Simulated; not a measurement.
## Point defect: Fe on a Si site in Si

Computed with DFT PBEsol, scalar-relativistic, plane waves, PAW. Settings: 420 eV cutoff, 3×3×3 k-mesh, Gaussian smearing of 0.02 eV, collinear spin.

Host crystal, relaxed:

```
Si
1.0
     0.00000    2.71692    2.71692
     2.71692    0.00000    2.71692
     2.71692    2.71692    0.00000
Si
2
Cartesian
  1.3585 1.3585 1.3585
  0.0000 0.0000 0.0000
```

Supercell of 32 atoms, rows in host cell vectors: 3 -1 -1; -1 3 -1; -1 -1 3. Atoms relax at the host's cell, keeping the symmetry that the supercell leaves at the site. The cell is small, so energies carry finite-size errors of tenths of an eV. The host's Kohn–Sham gap is 0.46 eV. Atoms are taken from and returned to the elements' standard states. Charged cells are corrected for image charges with the computed static dielectric tensor (mean 13.3) and aligned with the host's potential at far atoms (alignment terms reach 0.13 eV; the program doubts the alignment in some charges, where it is up to 0.13 eV). No band-filling term is added, and the Fermi level counts from the host's valence band top.

Starting moments were lost in some runs.

Defect: Fe on a Si site at (0.250, 0.250, 0.250) of the host cell.

Question: What is the formation energy of the neutral defect?

Answer: 1.99 eV.

Question: Does the neutral defect carry a moment, and how do its surroundings relax?

Answer: It adds no moment. The nearest neighbours before are 4 Si at 2.35 Å; after relaxation the atoms near the site are 4 Si at 2.24 Å; the largest move is 0.12 Å.

Question: Charges +1, 0, -1 were computed. Which is stable where in the gap?

Answer: Among the charges computed the stable one is 0 at the valence band top and stays so across the gap. In charge +1, -1 the extra carrier would gain by moving to a band edge of the host, so it isn't bound in the gap. In charge +1, -1 the cell has partly filled bands: a level of the defect may be part filled, the carrier may sit in the host's bands, or levels may cross between the k points, so transitions that involve it are doubtful. Levels between neighbouring charges: (+1/0) -0.28 eV, (0/-1) 0.56 eV.

Run times: 6 of the runs behind this took 0.85 s to 1.8 min of wall time each (median 36 s), on 1 to 4 threads of Arm Neoverse V2 (where recorded). Of these: PBEsol single point, 5.3 s on 4 threads; PBEsol relaxation (3 runs), 66 s to 1.8 min each on 4 threads. Launch command of the longest: `dft run input.yaml --threads 4 --pin off --max-ram 6144MiB --backend cpu --events-out ev --progress --plain --runs-dir out`. Each time covers all that its run computed. Some machines were shared with other jobs. The program was a development build.
